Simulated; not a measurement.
**Computed properties of ScAs**

```xyz
2
Lattice="0.0000 2.7435 2.7435 2.7435 0.0000 2.7435 2.7435 2.7435 0.0000" Properties=species:S:1:pos:R:3 pbc="T T T"
Sc    0.0000    0.0000    0.0000
As    2.7435    2.7435    2.7435
```

Atoms are numbered in the order listed.

The geometry is COD entry 9008711, unchecked; take it as a test cell. It differs from other determinations.

All numbers are computed: DFT, LDA, all-electron LAPW, scalar-relativistic; DFT, LDA, PAW with the program's default frozen-core files, scalar-relativistic.

For LAPW: a Γ-centred 10×10×10 k mesh, Fermi–Dirac smearing of 0.03 eV, basis error target 0.5 meV/atom, no spin polarisation. PAW takes a cutoff of 420 eV at this cell (files made with PBE, cores remade for this functional). The runs share mesh, smearing and spin set-up. Values come from LAPW unless marked.

```yaml
Pressure_at_this_cell: -6.31 GPa
Band_gap: "none: bands cross the Fermi level, a metal"
Density_of_states_at_the_Fermi_level_0.2_eV_bin: 0.24 states/eV per cell
Löwdin_charges_with_0.06_e_of_the_cell_spilling_out_of_the_atomic_basis_so_their_sizes_and_signs_hang_on_that_basis: Sc1 0.71, As2 -0.65 e
Bader_charges_from_the_PAW_run: Sc1 +1.51, As2 -1.51 e
Volume_per_atom: 139.4 bohr³
```

Cost: of two timed runs behind this (inputs of 2 atoms), the shorter took 15 s of wall time and the longer 23 s, on one thread of Arm Neoverse V2. Launch command: `dft run input.yaml --threads 1 --pin off --max-ram 3072MiB --backend cpu --events-out ev --progress --plain --runs-dir out`. The hosts were shared, and the program was a development build.
